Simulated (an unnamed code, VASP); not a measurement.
One calculation of AgI, two programs

```
I Ag
1.0
     0.00000    3.04281    3.04281
     3.04281    0.00000    3.04281
     3.04281    3.04281    0.00000
I Ag
1 1
Direct
  0.50000 0.50000 0.50000
  0.00000 0.00000 0.00000
```

Change from the starting cell: volume scaled by 0.96.

Alike in both runs: task single point; functional PBE; k mesh 8 × 8 × 8; occupations fermi-dirac, width 0.05 eV; no spin polarisation.

|  | VASP | unnamed code |
| --- | --- | --- |
| version | VASP 6.6.1 | unnamed code |
| potentials or method | VASP PAW PBE potentials, release 64 (I, Ag) | unnamed-code PAW |
| plane-wave cutoff (eV) | 520 | 420 |
| valence electrons in the cell | 18 | 36 |

The unnamed code gave:

```
gap on the k mesh at the Fermi level (eV) : 0.63
least direct gap on the mesh (eV)         : 2.41
pressure (GPa)                            : 1.4
```

Q: Which values does VASP return?

A: gap on the k mesh at the Fermi level (eV): 0.63; least direct gap on the mesh (eV): 2.41; pressure (GPa): 1.3.

With one functional, cell and mesh, what is left measures potentials, basis and numerics. The two sets of potentials don't hold the same shells in valence.

Caveats: spin-orbit coupling is left out, which moves the levels of the heavy elements. A k mesh can miss the band edges.

Cost of the runs:

- unnamed code: 1.6 s of wall time on 1 thread of an Intel Xeon at 2.3 GHz, started by `dft run input.yaml --threads 1 --pin off --max-ram 3584MiB --backend cpu --events-out ev --progress --plain --runs-dir out`.

Each time is that of a single run on a shared host, so it is rough. A run may also have computed things that aren't shown. The unnamed code was a development build. These times show the scale of the cost.
